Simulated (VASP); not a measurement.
Input of a VASP 6.6.1 run:

The input INCAR:

```
SYSTEM = Si
PREC = Accurate ; ENCUT = 520
EDIFF = 1E-7 ; ISMEAR = 0
SIGMA = 0.1 ; LREAL = .FALSE.
LASPH = .TRUE. ; NELM = 100
ALGO = Fast ; ISIF = 2
LWAVE = .FALSE. ; LCHARG = .FALSE.
GGA = PE ; NBANDS = 11
```

Contents of KPOINTS:

```
Automatic mesh
0
G
  9 9 2
  0 0 0
```

The input POSCAR:

```
Si
1.0
    2.9670716540      0.0000000000      0.0000000000
   -1.4835358270      2.5695594273      0.0000000000
    0.0000000000      0.0000000000     10.9495611547
Si
2
Direct
    0.3333333300      0.6666666700      0.0000000000
    0.6666666700      0.3333333300      0.0000000000
```

Potentials or basis: VASP PAW PBE potentials, release 64 (Si).

Launch:

```sh
$ cat potpaw_PBE.64/Si/POTCAR > POTCAR
$ mpirun -np 1 vasp_std > vasp.out
```

(1) Estimate the band gap on the k mesh.

Results:

(1) none (metal or under the smearing width).

Caveat: the cell as given lies far from equilibrium.

Cost: the PBE single point behind this (2 atoms in its input) took 13 s of wall time on one MPI rank of Intel Xeon 6975P-C (Granite Rapids). The host was shared with other jobs.
